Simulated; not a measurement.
The system is P2W.

```
CELL_PARAMETERS angstrom
4.25000 -1.58400 0.00000
4.25000 1.58400 0.00000
-3.66134 0.00000 6.50659
ATOMIC_POSITIONS crystal
W 0.15820 0.15820 0.70650
W 0.84180 0.84180 0.29350
P 0.40120 0.40120 0.60320
P 0.59880 0.59880 0.39680
P 0.86200 0.86200 0.97590
P 0.13800 0.13800 0.02410
```

Base run:

```yaml
Program: an electronic-structure code
Functional: r2SCAN
Potentials_or_basis: built-in PAW
Cutoff: "500 eV (not typed: the program's choice for these potentials)"
k_mesh: 9 × 9 × 4
Occupations: fermi-dirac, width 0.05 eV
Spin: no spin polarisation
```

Its results: band gap on the k mesh none (metal or under the smearing width); pressure 1.0 GPa; largest force 0.272 eV/Å.

Task: The run is repeated on the same cell with these changes: functional from r2SCAN to LDA; cutoff from 500 eV (not typed: the program's choice for these potentials) to 420 eV (not typed: the program's choice for these potentials). What comes out?

Result: Band gap on the k mesh none (metal or under the smearing width); pressure -5.6 GPa; largest force 0.179 eV/Å.

Caveats: spin-orbit coupling is left out, which moves the levels of the heavy elements; the PAW data sets come from PBE, with cores solved anew for the run's functional, which leaves a small shift of forces and pressure.

Wall times with 6 atoms in the input: LDA band structure, 12 s; r2SCAN band structure, 21 s. They ran on 2 threads of Arm Neoverse V2. Launch command: `dft run input.yaml --threads 2 --pin off --max-ram 5632MiB --backend cpu --events-out ev --progress --plain --runs-dir out`. This isn't a like-for-like benchmark. The hosts were shared with other jobs. The program was a development build.
